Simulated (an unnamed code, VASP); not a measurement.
**Two plane-wave programs on CsH**

```xyz
4
Lattice="3.1522 3.1522 0.0000 -3.1522 3.1522 0.0000 0.0000 0.0000 6.4759" Properties=species:S:1:pos:R:3 pbc="T T T"
Cs    0.0000    0.0000    0.0000
Cs    0.0000    3.1522    3.2379
H     0.0000    3.1522    0.0000
H     0.0000    0.0000    3.2379
```

Change from the starting cell: biaxial strain in the a-b plane, c and atoms relaxed: -2.0 %.

Alike in both runs: functional PBE; k mesh 6 × 6 × 4; occupations gaussian, width 0.02 eV; no spin polarisation.

The unnamed code relaxed the structure, and its values are those at the end. VASP's run is a single point on that final structure, the one shown.

|  | VASP | unnamed code |
| --- | --- | --- |
| version | VASP 6.6.1 | unnamed code |
| potentials or method | VASP PAW PBE potentials, release 64 (Cs_sv, H) | scalar-relativistic, plane waves, PAW |
| plane-wave cutoff (eV) | 520 | 420 |
| valence electrons in the cell | 20 | 20 |

|  | VASP | unnamed code | unnamed code less VASP |
| --- | --- | --- | --- |
| gap on the k mesh at the Fermi level (eV) | 2.30 | 2.32 | +0.017 |
| least direct gap on the mesh (eV) | 2.30 | 2.32 | +0.017 |
| pressure (GPa) | 0.4 | 0.4 | -0.01 |

Caveats: spin-orbit coupling is left out, which moves the levels of the heavy elements. A k mesh can miss the band edges.
